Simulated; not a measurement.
Crystal: CuF2.

```
Cu F
1.0
     3.32000    0.00000    0.00000
     0.00000    4.54000    0.00000
    -2.78687    0.00000    4.55893
Cu F
2 4
Direct
  0.00000 0.50000 0.50000
  0.00000 0.00000 0.00000
  0.25600 0.20000 0.80000
  0.74400 0.70000 0.70000
  0.74400 0.80000 0.20000
  0.25600 0.30000 0.30000
```

Base run:

```yaml
Program: an electronic-structure code
Functional: PBEsol
Potentials_or_basis: built-in PAW
Cutoff: 420 eV
Density_cutoff: 1680 eV
k_mesh: 9 × 6 × 6
Occupations: fermi-dirac, width 0.05 eV
Spin: no spin polarisation
Hubbard_terms: Cu d U = 6 eV
```

Its results: band gap on the k mesh none (metal or under the smearing width); pressure -0.1 GPa; largest force 0.263 eV/Å.

Question: The run is repeated on the same cell with these changes: hubbard terms from Cu d U = 6 eV to none; hubbard projectors from ortho-atomic (the default) to none. What comes out?

Answer: Band gap on the k mesh none (metal or under the smearing width); pressure -0.8 GPa; largest force 0.225 eV/Å.

Caveats: the run has no spin polarisation; the PAW data sets come from PBE, with cores solved anew for the run's functional, which leaves a small shift of forces and pressure; U without spin polarisation on a metal has little footing (some runs); semilocal functionals often make such compounds metallic where correlation or magnetic order opens a gap, which also shifts bond lengths (some runs).

Not every run made on this cell is shown here.

Wall time of the runs with 6 atoms in the input: PBEsol band structure, 5.7 s; PBEsol+U band structure, 7.1 s. They ran on 2 threads of AMD EPYC 9R45 (Zen 5). Launch command: `dft run input.yaml --threads 2 --pin off --max-ram 5632MiB --backend cpu --events-out ev --progress --plain --runs-dir out`. The times give a sense of scale, and aren't a controlled comparison. The hosts were shared with other jobs. The program was a development build.
